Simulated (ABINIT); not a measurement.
HfSeS, 3 atoms in the cell. The structure is trigonal, space group P3m1 (No. 156). The conventional cell has a = 3.702 Å, b = 3.702 Å, c = 6.283 Å, α = 90.00°, β = 90.00°, γ = 120.00°. Hf (site symmetry 3m) has 3 S at 2.54 Å and 3 Se at 2.67 Å as nearest neighbours. Around Se (site symmetry 3m) lie 3 Hf at 2.67 Å. Around S (site symmetry 3m) lie 3 Hf at 2.54 Å. The cell comes from a database or a generator and needn't be the stable form of this composition.

```yaml
Program: ABINIT 10.8.3 (patched build)
Task: band structure
Functional: AM05
Potentials_or_basis: JTH PAW PBE v2.0
Cutoff: 653 eV
k_mesh: 8 × 8 × 5
Occupations: fermi-dirac, width 0.05 eV
Spin: no spin polarisation
Fine-grid_cutoff: 1251.72 eV
```

Potentials or basis: JTH PAW PBE v2.0.

Run with:

```console
$ abinit run.abi > log 2>&1
```

Hardware: 1 thread of Arm Neoverse V2 (shared host).

Estimate the wall time of this run.

Wall time 2.1 min on 1 thread of Arm Neoverse V2, on a shared host, peak memory 0.18 GiB. Counts: scf iterations 14, mpi ranks 1, k points 40, bands 16, plane waves 2858.
